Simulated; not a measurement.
Set up this calculation, as the native input.

```yaml
Task: relaxation of cell and atoms
Functional: PBEsol
Potentials_or_basis: built-in PAW
Cutoff: "420 eV (not typed: the program's choice for these potentials)"
k_mesh: 8 × 8 × 8
Occupations: fermi-dirac, width 0.05 eV
Spin: collinear spin, ferromagnetic start
Starting_moments: "[3.0, 3.0, 3.0, 3.0, 0.0, 0.0] μB"
Target_pressure: 30 GPa
Target_pressure_GPa: 30
```

Fe2B:

```
CELL_PARAMETERS angstrom
-2.54950 2.54950 2.12000
2.54950 -2.54950 2.12000
2.54950 2.54950 -2.12000
ATOMIC_POSITIONS crystal
Fe 0.66700 0.83300 0.50000
Fe 0.83300 0.33300 0.16600
Fe 0.33300 0.16700 0.50000
Fe 0.16700 0.66700 0.83400
B 0.25000 0.25000 0.00000
B 0.75000 0.75000 0.00000
```

The input as run:

input.yaml

```yaml
crystal:
  lattice:
    - [-2.5495, 2.5495, 2.12]
    - [2.5495, -2.5495, 2.12]
    - [2.5495, 2.5495, -2.12]
  atoms:
    - { symbol: Fe, position: [0.667, 0.833, 0.5], spin: 3.0 }
    - { symbol: Fe, position: [0.833, 0.333, 0.166], spin: 3.0 }
    - { symbol: Fe, position: [0.333, 0.167, 0.5], spin: 3.0 }
    - { symbol: Fe, position: [0.167, 0.667, 0.834], spin: 3.0 }
    - { symbol: B, position: [0.25, 0.25, 0.0] }
    - { symbol: B, position: [0.75, 0.75, 0.0] }
hamiltonian:
  xc: pbesol
  pseudopotentials: { kind: paw }
magnetization:
  spin_polarized: true
kpoints:
  mp_grid: { grid: [8, 8, 8] }
scf:
  occupations: { method: fermi_dirac, width: 0.05 }
output:
  forces: true
  stress: true
  eigenvalues: true
  write_density: true
  write_potential: true
  elf: true
  volumetric_format: npy
relax:
  f_tol: 0.01
  max_steps: 40
  cell: { stress_tol: 0.05, p_target: 30.0 }
```

Potentials or basis: built-in PAW.

Run with:

```sh
$ dft run input.yaml --threads 2 --pin off --max-ram 5632MiB --backend cpu --events-out ev --progress --plain --runs-dir out
```

It gave:

| Property | Result |
| --- | --- |
| Relaxed volume | 7.78 Å³/atom |
| Relaxed cell | a = 3.964 Å, b = 3.964 Å, c = 3.964 Å, α = 104.43°, β = 104.43°, γ = 120.10° |
| Space group after relaxing (to 0.05 Å) | I4/mcm (No. 140) |
| Energy change on relaxing (the enthalpy is what falls) | +43.6 meV/atom |
| Ionic steps | 8 |
| Pressure after relaxing | 30.0 GPa |
| Band gap on the k mesh | none (metal or under the smearing width) |
| Net moment | 4.36 μB per cell |
| Absolute moment | 4.76 μB per cell |
| Site moments | Fe +1.10; B -0.05 μB |

Caveat: the volume moved by over 15 %; the plane-wave basis is chosen anew once the cell has moved, so the energies of steps on either side of that aren't comparable; the PAW data sets come from PBE, with cores solved anew for the run's functional, which leaves a small shift of forces and pressure.

Run time: 100 s on 2 threads of Intel(R) Xeon(R) Platinum 8259CL CPU @ 2.50GHz (Skylake/Cascade Lake), on a shared host, peak memory 0.6 GiB.
